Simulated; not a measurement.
**Does relaxation matter for the field gradients of Cu2O with Ag replacing Cu?**

Start: a supercell of Cu2O (cuprite type, Pn-3m) built from an entry of the Crystallography Open Database (COD) (the entry's cell lengths or inner coordinates differ somewhat from later room-temperature determinations), with all atoms left at the host's positions.

```cif
data_structure
_symmetry_space_group_name_H-M 'P 1'
_symmetry_Int_Tables_number 1
_cell_length_a 8.5200
_cell_length_b 8.5200
_cell_length_c 8.5200
_cell_angle_alpha 90.000
_cell_angle_beta 90.000
_cell_angle_gamma 90.000
_cell_volume 618.47
loop_
_atom_site_label
_atom_site_type_symbol
_atom_site_fract_x
_atom_site_fract_y
_atom_site_fract_z
_atom_site_occupancy
Ag1 Ag 0.12500 0.12500 0.12500 1
Cu2 Cu 0.12500 0.12500 0.62500 1
Cu3 Cu 0.12500 0.62500 0.12500 1
Cu4 Cu 0.12500 0.62500 0.62500 1
Cu5 Cu 0.62500 0.12500 0.12500 1
Cu6 Cu 0.62500 0.12500 0.62500 1
Cu7 Cu 0.62500 0.62500 0.12500 1
Cu8 Cu 0.62500 0.62500 0.62500 1
Cu9 Cu 0.12500 0.37500 0.37500 1
Cu10 Cu 0.12500 0.37500 0.87500 1
Cu11 Cu 0.12500 0.87500 0.37500 1
Cu12 Cu 0.12500 0.87500 0.87500 1
Cu13 Cu 0.62500 0.37500 0.37500 1
Cu14 Cu 0.62500 0.37500 0.87500 1
Cu15 Cu 0.62500 0.87500 0.37500 1
Cu16 Cu 0.62500 0.87500 0.87500 1
Cu17 Cu 0.37500 0.37500 0.12500 1
Cu18 Cu 0.37500 0.37500 0.62500 1
Cu19 Cu 0.37500 0.87500 0.12500 1
Cu20 Cu 0.37500 0.87500 0.62500 1
Cu21 Cu 0.87500 0.37500 0.12500 1
Cu22 Cu 0.87500 0.37500 0.62500 1
Cu23 Cu 0.87500 0.87500 0.12500 1
Cu24 Cu 0.87500 0.87500 0.62500 1
Cu25 Cu 0.37500 0.12500 0.37500 1
Cu26 Cu 0.37500 0.12500 0.87500 1
Cu27 Cu 0.37500 0.62500 0.37500 1
Cu28 Cu 0.37500 0.62500 0.87500 1
Cu29 Cu 0.87500 0.12500 0.37500 1
Cu30 Cu 0.87500 0.12500 0.87500 1
Cu31 Cu 0.87500 0.62500 0.37500 1
Cu32 Cu 0.87500 0.62500 0.87500 1
O33 O 0.00000 0.00000 0.00000 1
O34 O 0.00000 0.00000 0.50000 1
O35 O 0.00000 0.50000 0.00000 1
O36 O 0.00000 0.50000 0.50000 1
O37 O 0.50000 0.00000 0.00000 1
O38 O 0.50000 0.00000 0.50000 1
O39 O 0.50000 0.50000 0.00000 1
O40 O 0.50000 0.50000 0.50000 1
O41 O 0.25000 0.25000 0.25000 1
O42 O 0.25000 0.25000 0.75000 1
O43 O 0.25000 0.75000 0.25000 1
O44 O 0.25000 0.75000 0.75000 1
O45 O 0.75000 0.25000 0.25000 1
O46 O 0.75000 0.25000 0.75000 1
O47 O 0.75000 0.75000 0.25000 1
O48 O 0.75000 0.75000 0.75000 1
```

Atom numbers follow the list; atoms alike are taken as one site, whose name carries the number of the first.

Level of theory: DFT, PBE, plane waves and PAW, scalar-relativistic, 420 eV cutoff, Γ-centred 2×2×2 k-points, Fermi–Dirac smearing 0.01 eV.

The largest force at the start is 4.2 eV/Å. Relaxing the ions at fixed cell moves them by 0.255 Å at most (atom 33, O) and 0.072 Å rms.

```json
{"site": "Ag", "atom": "1", "moved (Å)": "0.000", "first shell before": "2 O at 1.84 Å, angle 180°", "first shell after": "2 O at 2.10 Å, angle 180°", "V_zz before (10²¹ V/m²)": "-26.7", "η before": "0.00"}
{"site": "Cu4", "atom": "4", "moved (Å)": "0.000", "first shell before": "2 O at 1.84 Å, angle 180°", "first shell after": "2 O at 1.83 Å, angle 180°", "V_zz before (10²¹ V/m²)": "-5.41", "η before": "0.01"}
{"site": "Cu8", "atom": "8", "moved (Å)": "0.000", "first shell before": "2 O at 1.84 Å, angle 180°", "first shell after": "2 O at 1.84 Å, angle 180°", "V_zz before (10²¹ V/m²)": "-5.43", "η before": "0.00"}
{"site": "Cu9", "atom": "9", "moved (Å)": "0.129", "first shell before": "2 O at 1.84 Å, angle 180°", "first shell after": "2 O at 1.82–1.83 Å, angle 180°", "V_zz before (10²¹ V/m²)": "-5.33", "η before": "0.01"}
{"site": "Cu10", "atom": "10", "moved (Å)": "0.010", "first shell before": "2 O at 1.84 Å, angle 180°", "first shell after": "2 O at 1.84 Å, angle 180°", "V_zz before (10²¹ V/m²)": "-5.63", "η before": "0.11"}
{"site": "Cu13", "atom": "13", "moved (Å)": "0.025", "first shell before": "2 O at 1.84 Å, angle 180°", "first shell after": "2 O at 1.85 Å, angle 179°", "V_zz before (10²¹ V/m²)": "-5.42", "η before": "0.00"}
{"site": "Cu14", "atom": "14", "moved (Å)": "0.020", "first shell before": "2 O at 1.84 Å, angle 180°", "first shell after": "2 O at 1.83 Å, angle 179°", "V_zz before (10²¹ V/m²)": "-5.43", "η before": "0.00"}
{"site": "O33", "atom": "33", "moved (Å)": "0.255", "first shell before": "3 Cu at 1.84 Å, 1 Ag at 1.84 Å", "first shell after": "3 Cu at 1.82 Å, 1 Ag at 2.10 Å", "V_zz before (10²¹ V/m²)": "0.52", "η before": "0.00"}
{"site": "O36", "atom": "36", "moved (Å)": "0.039", "first shell before": "4 Cu at 1.84 Å", "first shell after": "4 Cu at 1.83 Å", "V_zz before (10²¹ V/m²)": "0.036", "η before": "0.42"}
{"site": "O40", "atom": "40", "moved (Å)": "0.006", "first shell before": "4 Cu at 1.84 Å", "first shell after": "4 Cu at 1.84–1.85 Å", "V_zz before (10²¹ V/m²)": "-0.022", "η before": "0.00"}
```

Problem. What are V_zz and η after the relaxation?

Solution. 

```csv
site,atom,V_zz after,η after,change of V_zz
Ag,1,-13.61,0.00,+13.07
Cu4,4,-5.64,0.05,-0.23
Cu8,8,-5.63,0.00,-0.20
Cu9,9,-5.91,0.05,-0.58
Cu10,10,-5.36,0.09,+0.27
Cu13,13,-5.48,0.08,-0.06
Cu14,14,-5.79,0.01,-0.36
O33,33,-0.57,0.00,-1.09
O36,36,-0.50,0.73,-0.54
O40,40,-0.36,0.00,-0.34
```

The largest change of V_zz along a kept axis is on Ag, from -26.7 to -13.61. In per cent, |V_zz| changes by -49 on Ag, -5 to +11 on Cu (all sites that start above 0.5, bar those whose gradient vanishes or changes sign or whose main axis turns by over 40°). On Cu10 V_xx and V_yy change places (or their axes turn by over 50°), so the two values of η hide a larger change. V_zz changes sign on O33 (same axis), O36 (axis turned by 11°). On O34 (not in the table) the largest principal value lies along another axis in the second run, so the two V_zz can't be compared directly. The table leaves out 2 of the 12 sites, with |V_zz| up to 5.51; their tensors move by 0.18 at most along any direction. The statements above cover all sites. The host's own positions weren't relaxed first, so part of the change far from the defect can be the host's relaxation.

The defect repeats with the cell of 48 atoms, so it feels its images: sites between two images don't show the values beside a lone defect, and zeros or small values of η there can come from the images' arrangement. Cu carries a gradient in the pure host already, so the values there aren't the defect's effect alone. Semilocal functionals underestimate gradients at Cu(I) with two or three neighbours, in Cu₂O by a fifth to nearly a half. Without spin–orbit coupling (the program notes it for Ag) the gradients can shift by some per cent, and by up to a factor of two, as the program warns. With a gap of 0.5 eV on this mesh, small gradients can still move by 0.1 × 10²¹ V/m² or more as the k-mesh gets denser.
Before: The cell keeps the host's lattice, where the PBE pressure is 5 GPa. The neighbours have not yet relaxed around the defect (largest force 4.2 eV/Å), so the values at and beside it are those of a strained start, not of the defect in a real crystal.
After: The relaxation keeps the site symmetry -3m of the start, so the impurity can't leave its site, and an angle of 180° at it is imposed, not found; a start off the site could end lower.

Cost: of two timed runs behind this (inputs of 48 atoms), the shorter took 54 s of wall time and the longer 2.9 min, on 4 threads of Arm Neoverse V1. Launch command: `dft run input.yaml --threads 4 --pin off --max-ram 8192MiB --backend cpu --events-out ev --progress --plain --runs-dir out`. The machines were shared, and the program was a development build.
